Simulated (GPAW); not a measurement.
# TiPd (Pm-3m) in GPAW: reference runs

How does TiPd come out in PBE? The cell is run as given and disturbed.

Everything below comes from runs of GPAW 26.7.0. Logs are shortened: lines on timing, memory, paths and dates and some standing lists are left out, and cuts for length are marked. The log counts tension as positive stress, the text compression.

## 1. The structure

It takes space group Pm-3m (No. 221, cubic). The conventional cell has a = 3.180 Å, b = 3.180 Å, c = 3.180 Å, α = 90.00°, β = 90.00°, γ = 90.00°. Around Pd (site symmetry m-3m) lie 8 Ti at 2.75 Å. Ti (site symmetry m-3m) is surrounded by 8 Pd at 2.75 Å.

## 2. Single point, PBE

File run.py:

```python
from ase import Atoms
from ase.dft.bandgap import bandgap
from ase.io import write
from ase.units import Bohr, GPa
from gpaw import GPAW, PW
from gpaw.elf import elf_from_dft_calculation

atoms = Atoms(['Pd', 'Ti'],
              cell=[[3.18, 0.0, 0.0],
                    [0.0, 3.18, 0.0],
                    [0.0, 0.0, 3.18]],
              scaled_positions=[[0.0, 0.0, 0.0],
                                [0.5, 0.5, 0.5]],
              pbc=True)

calc = GPAW(mode=PW(600),
            xc='PBE',
            kpts={'size': (8, 8, 8), 'gamma': True},
            occupations={'name': 'fermi-dirac', 'width': 0.05},
            nbands=27,
            convergence={'density': 1e-05, 'energy': 1e-05},
            maxiter=150,
            txt='gpaw.txt')
atoms.calc = calc
energy = atoms.get_potential_energy()
forces = atoms.get_forces()
stress = atoms.get_stress()
calc.write('gs.gpw')
write('result.traj', atoms)
print(f'Energy: {energy:.6f} eV')
print('Forces (eV/A):')
print(forces.round(4))
print('Stress (GPa):', (stress / GPa).round(3))
print('Fermi level:', round(calc.get_fermi_level(), 4), 'eV')
print(f'Gap: {bandgap(calc)[0]:.4f} eV, direct: {bandgap(calc, direct=True)[0]:.4f} eV')

# fields on the real-space grid
write('density.cube', atoms, data=calc.get_pseudo_density() * Bohr**3)
write('potential.cube', atoms, data=calc.get_electrostatic_potential())
write('elf.cube', atoms, data=elf_from_dft_calculation(calc).data)
```

Potentials or basis: GPAW PAW data sets (gpaw-data 1.2.1), pw.

Command:

```sh
> OMP_NUM_THREADS=1 python run.py
```

gpaw.txt:

```text
__  _  _
 | _ |_)|_||  |
 |__||  | ||/\| - 26.7.0

Input parameters:
  mode=PW(ecut=600.0),
  convergence={'density': 1e-05, 'energy': 1e-05},
  kpts=MonkhorstPack(size=(8, 8, 8), gamma=True),
  maxiter=150,
  nbands=27,
  occupations=Occupations(name='fermi-dirac', width=0.05),
  xc=XC(name='PBE')

Diagonalizing LCAO Hamiltonian
Converting LCAO to pw mode
   .-------.
  /|       |
 * |       |
 | |  Ti   |
 | .-------.
 |/       /
 Pd------*

Atoms  # Å, Bohr magnetons
|   | symbol |        x |        y |        z |    initial magnetic moments |
|---|--------|----------|----------|----------|-----------------------------|
| 0 |     Pd | 0.000000 | 0.000000 | 0.000000 | ( 0.0000,  0.0000,  0.0000) |
| 1 |     Ti | 1.590000 | 1.590000 | 1.590000 | ( 0.0000,  0.0000,  0.0000) |

Unit cell  # Å
| periodic |        x |        y |        z |  lengths |    angles |
|----------|----------|----------|----------|----------|-----------|
|      yes | 3.180000 | 0.000000 | 0.000000 | 3.180000 | 90.000000 |
|      yes | 0.000000 | 3.180000 | 0.000000 | 3.180000 | 90.000000 |
|      yes | 0.000000 | 0.000000 | 3.180000 | 3.180000 | 90.000000 |

Number of symmetries: 48
Symmetry operations  # r_c * U_cc + t_c -> r_c
|    | kind |            matrix            |
|----|------|------------------------------|
|  0 |  E   |  1, 0, 0,  0, 1, 0,  0, 0, 1 |
|  1 |  σ   |  1, 0, 0,  0, 1, 0,  0, 0,-1 |
|  2 |  σ   |  1, 0, 0,  0, 0, 1,  0, 1, 0 |
|  3 |  C4  |  1, 0, 0,  0, 0, 1,  0,-1, 0 |
|  4 |  C4  |  1, 0, 0,  0, 0,-1,  0, 1, 0 |
|  5 |  σ   |  1, 0, 0,  0, 0,-1,  0,-1, 0 |
|  6 |  σ   |  1, 0, 0,  0,-1, 0,  0, 0, 1 |
|  7 |  C2  |  1, 0, 0,  0,-1, 0,  0, 0,-1 |
|  8 |  σ   |  0, 1, 0,  1, 0, 0,  0, 0, 1 |
|  9 |  C2  |  0, 1, 0,  1, 0, 0,  0, 0,-1 |
| 10 |  C3  |  0, 1, 0,  0, 0, 1,  1, 0, 0 |
| 11 |  S6  |  0, 1, 0,  0, 0, 1, -1, 0, 0 |
| 12 |  S6  |  0, 1, 0,  0, 0,-1,  1, 0, 0 |
| 13 |  C3  |  0, 1, 0,  0, 0,-1, -1, 0, 0 |
| 14 |  C4  |  0, 1, 0, -1, 0, 0,  0, 0, 1 |
| 15 |  S4  |  0, 1, 0, -1, 0, 0,  0, 0,-1 |
| 16 |  C3  |  0, 0, 1,  1, 0, 0,  0, 1, 0 |
| 17 |  S6  |  0, 0, 1,  1, 0, 0,  0,-1, 0 |
| 18 |  σ   |  0, 0, 1,  0, 1, 0,  1, 0, 0 |
| 19 |  C4  |  0, 0, 1,  0, 1, 0, -1, 0, 0 |
| 20 |  C2  |  0, 0, 1,  0,-1, 0,  1, 0, 0 |
| 21 |  S4  |  0, 0, 1,  0,-1, 0, -1, 0, 0 |
| 22 |  S6  |  0, 0, 1, -1, 0, 0,  0, 1, 0 |
| 23 |  C3  |  0, 0, 1, -1, 0, 0,  0,-1, 0 |
| 24 |  S6  |  0, 0,-1,  1, 0, 0,  0, 1, 0 |
| 25 |  C3  |  0, 0,-1,  1, 0, 0,  0,-1, 0 |
| 26 |  C4  |  0, 0,-1,  0, 1, 0,  1, 0, 0 |
| 27 |  σ   |  0, 0,-1,  0, 1, 0, -1, 0, 0 |
| 28 |  S4  |  0, 0,-1,  0,-1, 0,  1, 0, 0 |
| 29 |  C2  |  0, 0,-1,  0,-1, 0, -1, 0, 0 |
| 30 |  C3  |  0, 0,-1, -1, 0, 0,  0, 1, 0 |
| 31 |  S6  |  0, 0,-1, -1, 0, 0,  0,-1, 0 |
| 32 |  C4  |  0,-1, 0,  1, 0, 0,  0, 0, 1 |
| 33 |  S4  |  0,-1, 0,  1, 0, 0,  0, 0,-1 |
| 34 |  S6  |  0,-1, 0,  0, 0, 1,  1, 0, 0 |
| 35 |  C3  |  0,-1, 0,  0, 0, 1, -1, 0, 0 |
| 36 |  C3  |  0,-1, 0,  0, 0,-1,  1, 0, 0 |
| 37 |  S6  |  0,-1, 0,  0, 0,-1, -1, 0, 0 |
| 38 |  σ   |  0,-1, 0, -1, 0, 0,  0, 0, 1 |
| 39 |  C2  |  0,-1, 0, -1, 0, 0,  0, 0,-1 |
| 40 |  σ   | -1, 0, 0,  0, 1, 0,  0, 0, 1 |
| 41 |  C2  | -1, 0, 0,  0, 1, 0,  0, 0,-1 |
| 42 |  C2  | -1, 0, 0,  0, 0, 1,  0, 1, 0 |
| 43 |  S4  | -1, 0, 0,  0, 0, 1,  0,-1, 0 |
| 44 |  S4  | -1, 0, 0,  0, 0,-1,  0, 1, 0 |
| 45 |  C2  | -1, 0, 0,  0, 0,-1,  0,-1, 0 |
| 46 |  C2  | -1, 0, 0,  0,-1, 0,  0, 0, 1 |
| 47 |  i   | -1, 0, 0,  0,-1, 0,  0, 0,-1 |

BZ-sampling:
  Number of BZ points: 512
  Number of IBZ points: 35

  Monkhorst-Pack size: [8, 8, 8]
  Monkhorst-Pack shift: [0.0625, 0.0625, 0.0625]

K-points  # in reciprocal-cell coordinates
|     |                                coordinates |     weight |
|-----|--------------------------------------------|------------|
|   0 | (  0.00000000,   0.00000000,   0.00000000) | 0.00195312 |
|   1 | (  0.12500000,   0.00000000,   0.00000000) | 0.01171875 |
|   2 | (  0.12500000,   0.12500000,   0.00000000) | 0.02343750 |
|   3 | (  0.12500000,   0.12500000,   0.12500000) | 0.01562500 |
|   4 | (  0.25000000,   0.00000000,   0.00000000) | 0.01171875 |
|   5 | (  0.25000000,   0.12500000,   0.00000000) | 0.04687500 |
|   6 | (  0.25000000,   0.12500000,   0.12500000) | 0.04687500 |
|   7 | (  0.25000000,   0.25000000,   0.00000000) | 0.02343750 |
|   8 | (  0.25000000,   0.25000000,   0.12500000) | 0.04687500 |
|   9 | (  0.25000000,   0.25000000,   0.25000000) | 0.01562500 |
| ... |                                            |            |
|  34 | (  0.50000000,   0.50000000,   0.50000000) | 0.00195312 |

Plane wave coefficients: 1108
Cutoff: 600.0 eV

Spin-components: 1 (collinear spins)
Bands:           27
Projectors:      12
Spin-degeneracy: 2
Datatype:        complex128

Parallelization:
  kpt:    1
  domain: 1
  band:   1

Density:
  Valence electrons: 28.0
  Components: 1
  Grid points: [18 18 18]
  Charge: 0.0  # |e|

Potential:
  Grid points: [18 18 18]

species:
  Pd:
    name:    Palladium
    Z:       46.0
    valence: 16
    core:    30
    charge:  0.0  # [|e|]
    compensation charges:
      type: gauss
      rc: 0.38  # [Å]
      lmax: 2
    cutoffs:
      filter: 2.38  # [Å]
      core: 2.28  # [Å]
    projectors
    | kind |    occ | energy [eV] | rcut [Å] |
    |------|--------|-------------|----------|
    |   5s |  0.000 |      -3.315 |    1.228 |
    |   4p |  6.000 |     -51.209 |    1.360 |
    |   5p |  0.000 |      -0.314 |    1.360 |
    |   4d | 10.000 |      -4.047 |    1.228 |
    |    s |        |      23.896 |    1.228 |
    |    d |        |      23.165 |    1.228 |

    Using partial waves for Pd as LCAO basis

  Ti:
    name:    Titanium
    Z:       22.0
    valence: 12
    core:    10
    charge:  0.0  # [|e|]
    compensation charges:
      type: gauss
      rc: 0.38  # [Å]
      lmax: 2
    cutoffs:
      filter: 2.23  # [Å]
      core: 1.02  # [Å]
    projectors
    | kind |    occ | energy [eV] | rcut [Å] |
    |------|--------|-------------|----------|
    |   3s |  2.000 |     -62.623 |    1.270 |
    |   4s |  2.000 |      -4.466 |    1.270 |
    |   3p |  6.000 |     -38.862 |    1.058 |
    |   4p |  0.000 |      -1.466 |    1.058 |
    |   3d |  2.000 |      -4.258 |    1.058 |
    |    d |        |      22.953 |    1.058 |

    Using partial waves for Ti as LCAO basis

Reference energy: -160451.505000  # eV

eigensolver:
  PPCG
  Converge bands: occupied
  niter=2

density mixing:
  MSR1-Mixer
  Pratt-step length: 0.05
  Maximum mixing coefficient: 0.75
  Old densities: 10
  SVD Regularization: 0.005
  Good broyden scale: 1.0
  Trust region scale: 1.0
  Backstep threshold: 4.0
  History deletion threshold: 6.0
  Fourier metric: weight=20.0, sigma=0.015

occupation numbers:
  Fermi-Dirac:
    width: 0.0500  # eV

poisson solver:
  ecut: 4800.0  # eV

xc functional:
  name: PBE with 2 nearest neighbor stencil

convergence criteria:
- Maximum integral of absolute [dens]ity change: 1e-05 electrons / valence electron
- Maximum [total energy] change in last 3 cyles: 1e-05 eV / valence electron
- Maximum integral of absolute [eigenst]ate change: 4e-08 eV^2 / valence electron
maximum number of iterations: 150

SCF iterations
|iter     | |      energy | eigst |  dens |
|---------|-|-------------|-------|-------|
|iter:   1| |  -16.704774 | +0.11 |       |
|iter:   2| |  -12.944275 | -1.49 | -0.65 |
|iter:   3| |  -12.153335 | -2.03 | -1.04 |
|iter:   4| |  -11.570434 | -1.64 | -1.19 |
|iter:   5| |  -11.502031 | -2.51 | -1.62 |
|iter:   6| |  -11.474298 | -3.52 | -1.88 |
|iter:   7| |  -11.471645 | -3.32 | -2.17 |
|iter:   8| |  -11.467006 | -4.18 | -2.28 |
|iter:   9| |  -11.466606 | -4.99 | -2.75 |
|iter:  10| |  -11.466620 | -6.43 | -3.44 |
|iter:  11| |  -11.466641c| -6.88 | -3.79 |
|iter:  12| |  -11.466641c| -7.83c| -5.04c|

Converged in 12 steps
Energy contributions relative to reference atoms: (reference = -160451.505000)

Energy contributions:
  Kinetic:          -0.997526
  Coulomb:          -5.163675
  Zero:             -0.053472
  External:          0.000000
  Xc:               -5.237311
  Entropy:          -0.029313
  Spinorbit:         0.000000
  ----------------------------
  Free energy:     -11.481298
  Extrapolated:    -11.466641

dipole moment: (-9.519385, -9.519385, -9.519385)  # |e|*Ang

Fermi level: 9.571
Eigenvalues  # (at kpt = [0.000, 0.000, 0.000])
| band index |      eig [eV] | occ [0-2] |
|------------|---------------|-----------|
|          0 |       -47.936 |     2.000 |
|        ... |               |           |
|          5 |       -24.100 |     2.000 |
|          6 |       -24.100 |     2.000 |
|          7 |         2.332 |     2.000 |
|          8 |         4.519 |     2.000 |
|          9 |         4.519 |     2.000 |
|         10 |         6.613 |     2.000 |
[... 8 lines left out ...]
|         19 |        17.612 |     0.000 |
|         20 |        17.612 |     0.000 |
|        ... |               |           |
|         26 |        27.394 |     0.000 |

No gap
No difference between direct/indirect transitions

Forces  # eV/Ang
|        x |        y |       z |
|----------|----------|---------|
|  0.00000 |  0.00000 | 0.00000 |  # Pd   0
| -0.00000 | -0.00000 | 0.00000 |  # Ti   1

Stress tensor  # eV/Ang^3
|         x |         y |        z |
|-----------|-----------|----------|
|  0.003618 | -0.000000 | 0.000000 |
| -0.000000 |  0.003618 | 0.000000 |
|  0.000000 |  0.000000 | 0.003618 |

# Writing to gs.gpw (mode='')
```

Wall time 12 s (1 thread of AMD EPYC 9R45 (Zen 5), shared host); peak memory 0.16 GiB.

What came out:

* Free energy: -11.4813 eV
* Pressure: -0.6 GPa
* Band gap on the k mesh: none (metal or under the smearing width)

Levels at points of the mesh, in eV from the Fermi level:
```
           k point  band 11  band 12  band 13  band 14  band 15  band 16  band 17  band 18
(0.00, 0.00, 0.00)    -2.96    -2.96    -2.96     0.47     0.47     2.13     2.13     2.13
(0.50, 0.00, 0.00)    -3.26    -3.26    -2.57    -0.81    -0.53     0.39     0.39     1.53
(0.50, 0.50, 0.00)    -3.88    -1.91    -0.69     0.50     0.50     0.90     2.16     2.16
(0.50, 0.50, 0.50)    -1.86    -1.86    -1.63    -1.63    -1.63     2.33     2.33     6.85
```

## 3. Single point, PBE (atoms moved at random, drawn with an rms of 0.05 Å)

Edit run.py of step 2 so:

```diff
@@ -3,5 +3,4 @@
 from ase.io import write
-from ase.units import Bohr, GPa
+from ase.units import GPa
 from gpaw import GPAW, PW
-from gpaw.elf import elf_from_dft_calculation
 
@@ -11,4 +10,4 @@
                     [0.0, 0.0, 3.18]],
-              scaled_positions=[[0.0, 0.0, 0.0],
-                                [0.5, 0.5, 0.5]],
+              scaled_positions=[[-0.01247, 0.003469, 0.002285],
+                                [0.511277, 0.499844, 0.500919]],
               pbc=True)
@@ -35,6 +34 @@
 print(f'Gap: {bandgap(calc)[0]:.4f} eV, direct: {bandgap(calc, direct=True)[0]:.4f} eV')
-
-# fields on the real-space grid
-write('density.cube', atoms, data=calc.get_pseudo_density() * Bohr**3)
-write('potential.cube', atoms, data=calc.get_electrostatic_potential())
-write('elf.cube', atoms, data=elf_from_dft_calculation(calc).data)
```

Potentials or basis: GPAW PAW data sets (gpaw-data 1.2.1), pw.

Command:

```sh
> OMP_NUM_THREADS=1 python run.py
```

gpaw.txt:

```text
__  _  _
 | _ |_)|_||  |
 |__||  | ||/\| - 26.7.0

Input parameters:
  mode=PW(ecut=600.0),
  convergence={'density': 1e-05, 'energy': 1e-05},
  kpts=MonkhorstPack(size=(8, 8, 8), gamma=True),
  maxiter=150,
  nbands=27,
  occupations=Occupations(name='fermi-dirac', width=0.05),
  xc=XC(name='PBE')

Diagonalizing LCAO Hamiltonian
Converting LCAO to pw mode
   .-------.
  /|       |
 * |       |
 | |  Ti   |
 | .-------.
 |/       /
 *-------Pd

Atoms  # Å, Bohr magnetons
|   | symbol |         x |        y |        z |    initial magnetic moments |
|---|--------|-----------|----------|----------|-----------------------------|
| 0 |     Pd | -0.039655 | 0.011031 | 0.007266 | ( 0.0000,  0.0000,  0.0000) |
| 1 |     Ti |  1.625861 | 1.589504 | 1.592922 | ( 0.0000,  0.0000,  0.0000) |

Unit cell  # Å
| periodic |        x |        y |        z |  lengths |    angles |
|----------|----------|----------|----------|----------|-----------|
|      yes | 3.180000 | 0.000000 | 0.000000 | 3.180000 | 90.000000 |
|      yes | 0.000000 | 3.180000 | 0.000000 | 3.180000 | 90.000000 |
|      yes | 0.000000 | 0.000000 | 3.180000 | 3.180000 | 90.000000 |

Number of symmetries: 1
Symmetry operations  # r_c * U_cc + t_c -> r_c
|   | kind |            matrix            |
|---|------|------------------------------|
| 0 |  E   |  1, 0, 0,  0, 1, 0,  0, 0, 1 |

BZ-sampling:
  Number of BZ points: 512
  Number of IBZ points: 260

  Monkhorst-Pack size: [8, 8, 8]
  Monkhorst-Pack shift: [0.0625, 0.0625, 0.0625]

K-points  # in reciprocal-cell coordinates
|     |                                coordinates |     weight |
|-----|--------------------------------------------|------------|
|   0 | (  0.00000000,   0.00000000,   0.00000000) | 0.00195312 |
|   1 | (  0.00000000,   0.00000000,   0.12500000) | 0.00390625 |
|   2 | (  0.00000000,   0.00000000,   0.25000000) | 0.00390625 |
|   3 | (  0.00000000,   0.00000000,   0.37500000) | 0.00390625 |
|   4 | (  0.00000000,   0.00000000,   0.50000000) | 0.00195312 |
|   5 | (  0.00000000,   0.12500000,  -0.37500000) | 0.00390625 |
|   6 | (  0.00000000,   0.12500000,  -0.25000000) | 0.00390625 |
|   7 | (  0.00000000,   0.12500000,  -0.12500000) | 0.00390625 |
|   8 | (  0.00000000,   0.12500000,   0.00000000) | 0.00390625 |
|   9 | (  0.00000000,   0.12500000,   0.12500000) | 0.00390625 |
| ... |                                            |            |
| 259 | (  0.50000000,   0.50000000,   0.50000000) | 0.00195312 |

Plane wave coefficients: 1108
Cutoff: 600.0 eV

Spin-components: 1 (collinear spins)
Bands:           27
Projectors:      12
Spin-degeneracy: 2
Datatype:        complex128

Parallelization:
  kpt:    1
  domain: 1
  band:   1

Density:
  Valence electrons: 28.0
  Components: 1
  Grid points: [18 18 18]
  Charge: 0.0  # |e|

Potential:
  Grid points: [18 18 18]

species:
  Pd:
    name:    Palladium
    Z:       46.0
    valence: 16
    core:    30
    charge:  0.0  # [|e|]
    compensation charges:
      type: gauss
      rc: 0.38  # [Å]
      lmax: 2
    cutoffs:
      filter: 2.38  # [Å]
      core: 2.28  # [Å]
    projectors
    | kind |    occ | energy [eV] | rcut [Å] |
    |------|--------|-------------|----------|
    |   5s |  0.000 |      -3.315 |    1.228 |
    |   4p |  6.000 |     -51.209 |    1.360 |
    |   5p |  0.000 |      -0.314 |    1.360 |
    |   4d | 10.000 |      -4.047 |    1.228 |
    |    s |        |      23.896 |    1.228 |
    |    d |        |      23.165 |    1.228 |

    Using partial waves for Pd as LCAO basis

  Ti:
    name:    Titanium
    Z:       22.0
    valence: 12
    core:    10
    charge:  0.0  # [|e|]
    compensation charges:
      type: gauss
      rc: 0.38  # [Å]
      lmax: 2
    cutoffs:
      filter: 2.23  # [Å]
      core: 1.02  # [Å]
    projectors
    | kind |    occ | energy [eV] | rcut [Å] |
    |------|--------|-------------|----------|
    |   3s |  2.000 |     -62.623 |    1.270 |
    |   4s |  2.000 |      -4.466 |    1.270 |
    |   3p |  6.000 |     -38.862 |    1.058 |
    |   4p |  0.000 |      -1.466 |    1.058 |
    |   3d |  2.000 |      -4.258 |    1.058 |
    |    d |        |      22.953 |    1.058 |

    Using partial waves for Ti as LCAO basis

Reference energy: -160451.505000  # eV

eigensolver:
  PPCG
  Converge bands: occupied
  niter=2

density mixing:
  MSR1-Mixer
  Pratt-step length: 0.05
  Maximum mixing coefficient: 0.75
  Old densities: 10
  SVD Regularization: 0.005
  Good broyden scale: 1.0
  Trust region scale: 1.0
  Backstep threshold: 4.0
  History deletion threshold: 6.0
  Fourier metric: weight=20.0, sigma=0.015

occupation numbers:
  Fermi-Dirac:
    width: 0.0500  # eV

poisson solver:
  ecut: 4800.0  # eV

xc functional:
  name: PBE with 2 nearest neighbor stencil

convergence criteria:
- Maximum integral of absolute [dens]ity change: 1e-05 electrons / valence electron
- Maximum [total energy] change in last 3 cyles: 1e-05 eV / valence electron
- Maximum integral of absolute [eigenst]ate change: 4e-08 eV^2 / valence electron
maximum number of iterations: 150

SCF iterations
|iter     | |      energy | eigst |  dens |
|---------|-|-------------|-------|-------|
|iter:   1| |  -16.701241 | +0.11 |       |
|iter:   2| |  -12.937477 | -1.49 | -0.65 |
|iter:   3| |  -12.139415 | -2.03 | -1.04 |
|iter:   4| |  -11.559913 | -1.64 | -1.19 |
|iter:   5| |  -11.492292 | -2.52 | -1.63 |
|iter:   6| |  -11.464755 | -3.51 | -1.88 |
|iter:   7| |  -11.462083 | -3.33 | -2.17 |
|iter:   8| |  -11.457642 | -4.17 | -2.29 |
|iter:   9| |  -11.457299 | -5.03 | -2.78 |
|iter:  10| |  -11.457313 | -6.44 | -3.48 |
|iter:  11| |  -11.457331c| -7.01 | -3.86 |
|iter:  12| |  -11.457330c| -7.97c| -5.04c|

Converged in 12 steps
Energy contributions relative to reference atoms: (reference = -160451.505000)

Energy contributions:
  Kinetic:          -0.826692
  Coulomb:          -5.292417
  Zero:             -0.054284
  External:          0.000000
  Xc:               -5.269207
  Entropy:          -0.029463
  Spinorbit:         0.000000
  ----------------------------
  Free energy:     -11.472061
  Extrapolated:    -11.457330

dipole moment: (9.163883, -9.406152, -9.439922)  # |e|*Ang

Fermi level: 9.570
Eigenvalues  # (at kpt = [0.000, 0.000, 0.000])
| band index |      eig [eV] | occ [0-2] |
|------------|---------------|-----------|
|          0 |       -47.928 |     2.000 |
|        ... |               |           |
|          5 |       -24.093 |     2.000 |
|          6 |       -24.092 |     2.000 |
|          7 |         2.334 |     2.000 |
|          8 |         4.505 |     2.000 |
|          9 |         4.525 |     2.000 |
|         10 |         6.595 |     2.000 |
[... 8 lines left out ...]
|         19 |        17.617 |     0.000 |
|         20 |        17.666 |     0.000 |
|        ... |               |           |
|         26 |        27.455 |     0.000 |

No gap
No difference between direct/indirect transitions

Forces  # eV/Ang
|        x |        y |        z |
|----------|----------|----------|
|  0.23910 | -0.03701 | -0.01395 |  # Pd   0
| -0.23945 |  0.03703 |  0.01393 |  # Ti   1

Stress tensor  # eV/Ang^3
|        x |         y |         z |
|----------|-----------|-----------|
| 0.002789 |  0.000211 |  0.000079 |
| 0.000211 |  0.001690 | -0.000012 |
| 0.000079 | -0.000012 |  0.001666 |

# Writing to gs.gpw (mode='')
```

Run time: 77 s. Hardware: 1 thread of AMD EPYC 9R45 (Zen 5), shared host; peak memory 0.32 GiB.

Results:

| Item | Value |
| --- | --- |
| Free energy | -11.4721 eV |
| Pressure | -0.3 GPa |
| Largest force | 0.243 eV/Å |
| Band gap on the k mesh | none (metal or under the smearing width) |

Forces on the atoms (eV/Å):
```
Pd   0.239 -0.037 -0.014
Ti  -0.239  0.037  0.014
```

Stress tensor (GPa, compression positive):
```
-0.45 -0.03 -0.01
-0.03 -0.27  0.00
-0.01  0.00 -0.27
```

Levels at points of the mesh, in eV from the Fermi level:
```tsv
k point	band 12	band 13	band 14	band 15	band 16	band 17
(0.00, 0.00, 0.00)	-2.96	-2.96	0.45	0.48	2.12	2.12
(0.00, 0.00, 0.50)	-3.28	-2.59	-0.77	-0.53	0.41	0.42
(0.00, 0.50, 0.00)	-3.28	-2.59	-0.78	-0.53	0.41	0.42
(0.00, 0.50, 0.50)	-1.92	-0.71	0.51	0.51	0.89	2.14
(0.50, 0.00, 0.00)	-3.26	-2.59	-0.79	-0.54	0.40	0.40
(0.50, 0.00, 0.50)	-1.91	-0.70	0.46	0.52	0.96	2.17
(0.50, 0.50, 0.00)	-1.91	-0.70	0.46	0.52	0.96	2.17
(0.50, 0.50, 0.50)	-1.87	-1.63	-1.63	-1.63	2.34	2.34
```
